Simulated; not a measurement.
Crystal: AlAs.

```xyz
2
Lattice="0.0000 2.8304 2.8304 2.8304 0.0000 2.8304 2.8304 2.8304 0.0000" Properties=species:S:1:pos:R:3 pbc="T T T"
As    4.2456    4.2456    4.2456
Al    0.0000    0.0000    0.0000
```

Program: an electronic-structure code. Alike in all runs: potentials or basis built-in PAW; no spin polarisation; cell as given; k mesh 8 × 8 × 8; cutoff (eV) 420.

**Question.** Order these runs on this cell by their band gap on the k mesh, lowest first.
A. level BLYP; smearing fermi-dirac 0.05 eV; points for each segment of the path 14
B. level LDA; smearing fixed
C. level RPBE; smearing fermi-dirac 0.05 eV; points for each segment of the path 14

**Answer.** B (1.35 eV), C (1.52 eV), A (1.70 eV).

A k mesh can miss the band edges.

Runs at the PBE level aren't shown here.

Cost: 3 timed runs behind this (inputs of 2 atoms) took 6.4 to 71 s of wall time each, on 2 threads of Intel Xeon at 2.5 GHz (Skylake/Cascade Lake). The hosts were shared, so the times are rough. The program was a development build.
